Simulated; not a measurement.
The cell is Na2CS3 (C2/c) from a database structure; cell and atoms were relaxed with r2SCAN. Space group C2/c (No. 15), monoclinic; conventional cell a = 10.002 Å, b = 6.329 Å, c = 8.517 Å, β = 107.2°, 21.46 Å³ an atom. Na is surrounded by 6 S at 2.85–3.06 Å and 3 C at 3.17–3.62 Å; C is surrounded by 3 S at 1.72 Å and 6 Na at 3.17–3.62 Å; S is surrounded by 1 C at 1.72 Å and 4 Na at 2.95–2.97 Å; S is surrounded by 1 C at 1.72 Å and 4 Na at 2.85–3.06 Å.

3 runs of a PAW code on this cell differ in the functional (and in the settings that go with it). Levels are in eV from each run's valence top; v1 is the last filled band, c1 the first empty one.

Run A, mean stress 0.0 GPa (compression positive):

| point | v5 | v3 | v1 | c1 | c2 | c3 |
| --- | --- | --- | --- | --- | --- | --- |
| Γ | -1.54 | -1.09 | -0.45 | 2.13 | 2.51 | 4.15 |
| C | -1.32 | -1.18 | -0.14 | 1.89 | 2.07 | 3.88 |
| Y₂ | -1.13 | -1.08 | -0.35 | 1.53 | 1.94 | 4.05 |

Run B, mean stress 0.0 GPa (compression positive):

| point | v5 | v3 | v1 | c1 | c2 | c3 |
| --- | --- | --- | --- | --- | --- | --- |
| Γ | -1.57 | -1.11 | -0.47 | 2.91 | 3.35 | 4.64 |
| C | -1.27 | -1.11 | -0.15 | 2.67 | 2.86 | 4.72 |
| Y₂ | -1.13 | -0.96 | -0.37 | 2.28 | 2.72 | 4.94 |

Run C, mean stress -0.1 GPa (compression positive):

| point | v5 | v3 | v1 | c1 | c2 | c3 |
| --- | --- | --- | --- | --- | --- | --- |
| Γ | -1.57 | -1.12 | -0.48 | 3.66 | 4.11 | 5.36 |
| C | -1.27 | -1.11 | -0.15 | 3.41 | 3.61 | 5.47 |
| Y₂ | -1.13 | -0.96 | -0.37 | 3.01 | 3.47 | 5.69 |

Problem. Match the runs to r2SCAN, HSE06, PBE0.

Solution. A is r2SCAN, B is HSE06, C is PBE0. In order of the gap: r2SCAN 1.46, HSE06 2.20, PBE0 2.93 eV.

Calculated for a static, non-magnetic cell.

The stress of a hybrid is loosely converged in these runs.

The meshes of the hybrids are coarse, so their gaps aren't converged to the digits shown.

Wall time of the runs with 12 atoms in the input: PBE band structure, 15 s; r2SCAN single point, 21 s; PBE relaxation, 24 s; r2SCAN relaxation, 51 s; HSE06 single point, 3.1 min; PBE0 single point, 3.1 min. They ran on 8 threads of Arm Neoverse N1. Launch command: `dft run input.yaml --threads 8 --pin off --max-ram 11059MiB --backend cpu --events-out ev --progress --plain --runs-dir out`. Each time covers all that its run computed. The hosts were shared, so the times are rough. The program was a development build.
